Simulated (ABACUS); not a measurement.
Crystal: ZrSiTe.

```
Te Zr Si
1.0
     3.69000    0.00000    0.00000
     0.00000    3.69000    0.00000
     0.00000    0.00000    9.56000
Te Zr Si
2 2 2
Direct
  0.50000 0.00000 0.36000
  0.00000 0.50000 0.64000
  0.50000 0.00000 0.77000
  0.00000 0.50000 0.23000
  0.50000 0.50000 0.00000
  0.00000 0.00000 0.00000
```

```yaml
Program: ABACUS 3.10.1
Task: single point
Functional: PBE
Potentials_or_basis: PseudoDojo NC SR 0.4.1 PBE standard
Cutoff: 1129 eV
Density_cutoff: 4517 eV
Basis: plane waves
k_mesh: 7 × 7 × 3
Occupations: fermi-dirac, width 0.05 eV
Spin: no spin polarisation
```

On this cell: pressure 1.1 GPa; largest force 1.112 eV/Å; band gap on the k mesh none (metal or under the smearing width).

The same run follows on a disturbed copy (atoms moved at random, drawn with an rms of 0.05 Å):

```
Te Zr Si
1.0
     3.69000    0.00000    0.00000
     0.00000    3.69000    0.00000
     0.00000    0.00000    9.56000
Te Zr Si
2 2 2
Cartesian
  1.8168 0.0351 3.4890
  0.0157 1.8250 6.0699
  1.8591 -0.0570 7.3243
  0.0142 1.8910 2.1366
  1.8286 1.8694 -0.0177
  -0.0164 0.0290 -0.0125
```

What does the disturbed cell give?

The energy (extrapolated to zero smearing) moves by +0.6 meV/atom; pressure 0.6 GPa; largest force 1.166 eV/Å; band gap on the k mesh none (metal or under the smearing width).

Forces on the atoms (eV/Å):
```
Te   0.285  0.019 -0.248
Te  -0.048 -0.208 -0.138
Zr  -0.059  0.495  1.054
Zr  -0.333 -0.163 -0.295
Si   0.073 -0.063 -0.159
Si   0.081 -0.081 -0.215
```

Stress tensor (GPa, compression positive):
```
 1.44  0.02  0.31
 0.02  1.50 -0.40
 0.31 -0.40 -1.27
```

Caveats: there are fewer bands than atomic start orbitals, so a level may be missed at k points of high symmetry; forces of over 1 eV/Å show positions far from the minimum, so gaps and moduli don't describe the material at rest (some runs).

Timing: of two timed runs behind this (PBE single point; inputs of 6 atoms), the shorter took 33 s of wall time and the longer 1.9 min, on 4 MPI ranks of AMD EPYC 9R45 (Zen 5). Launch command: `OMP_NUM_THREADS=1 mpirun -np 4 abacus > log`. The hosts were shared, so the times are rough.
